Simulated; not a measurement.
HgTe: strain energy, fitted

HgTe, F-43m, a = 6.511 Å. The program: PBEsol, PAW, 420 eV, Γ-centred 12×12×8 mesh on 4 atoms, Gaussian smearing 0.10 eV; no spin polarisation. Series: shear of c along a, cell held, atoms relaxed; x is the strain in per cent (engineering shear). The axes a, b, c are those of the computed cell (4.604, 4.604, 6.511 Å), along [1 1 0], [-1 1 0], [0 0 1] of the cell named above. y is the free energy over the unstrained cell, V0 = 34.507 Å³/atom. Symmetry makes y even in x.

```
x (%) y (meV/atom)
  0.0          0.00
  2.0          0.91
  4.0          3.63
  6.0          8.16
  8.0         14.47
 12.0             ?
```

**Question.** Fit y = c2 x² + c4 x⁴ to the other rows, turn c2 into a modulus, and predict the missing energy.

**Answer.** Least squares on the rows shown. y = 0.22731 x² − 1.8939×10⁻⁵ x⁴. In eV per unit strain² c2 is 2.273; this is the shear stiffness (E = ½ C V0 γ²): 2 × 2.273 × 160.2 / (34.507) = 21 GPa. At x = 12.0 the fit asked for gives 32.34 meV/atom. The run gave 32.14 meV/atom, so the fit is 0.20 meV/atom too high, 0.62 % of the span of the series, against an rms of 0.001 meV/atom on the fitted rows. The row lies outside the fitted range. With a term in x⁶ added, a fit to the same known rows predicts 32.16 meV/atom, so most of the miss is curvature that the known rows already hold. The records add, with no proof that it causes the miss: the gap is closed there and open in the run one row up.

Spin–orbit coupling is left out, which can shift energies with elements as heavy as these.

Time and hardware: 7 of the runs behind this (inputs of 4 atoms) needed 1.8 to 4.1 min of wall time each (median 3.9 min), on one thread of Arm Neoverse V2 or Intel Xeon 6975P-C (Granite Rapids). Among them: PBEsol single point, 1.8 min; PBEsol relaxation (5 runs), 3.9 to 4.1 min each. This isn't a like-for-like benchmark. The hosts were shared, and the program was a development build.
